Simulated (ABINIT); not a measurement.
TePd:

```xyz
4
Lattice="4.1521 0.0000 0.0000 -2.0760 3.5958 0.0000 0.0000 0.0000 5.6719" Properties=species:S:1:pos:R:3 pbc="T T T"
Te    2.0761    1.1986    4.2539
Te    0.0000    2.3972    1.4180
Pd    0.0000    0.0000    2.8359
Pd    0.0000    0.0000    0.0000
```

Base run:

- Program: ABINIT 10.8.3 (patched build)
- Functional: revPBE
- Potentials or basis: JTH PAW PBE v2.0
- Cutoff: 599 eV
- k mesh: 7 × 7 × 5
- Occupations: fermi-dirac, width 0.05 eV
- Spin: no spin polarisation

Its results: band gap on the k mesh none (metal or under the smearing width); pressure 7.4 GPa.

**Question.** The run is repeated on the same cell with these changes: functional from revPBE to WC. What comes out?

**Answer.** Band gap on the k mesh none (metal or under the smearing width); pressure 1.1 GPa.

WC binds more tightly than revPBE, so the same cell stands under less pressure.

Caveats: the PAW data sets were made with another functional, which shifts forces and pressure a little; spin-orbit coupling is left out, which moves the levels of the heavy elements.

Wall-clock times with 4 atoms in the input: revPBE band structure, 7 min; WC band structure, 9 min. They ran on one thread of Arm Neoverse V1. Launch command: `abinit run.abi > log 2>&1`. The times give a sense of scale, and aren't a controlled comparison. The hosts were shared with other jobs, which can slow a run.
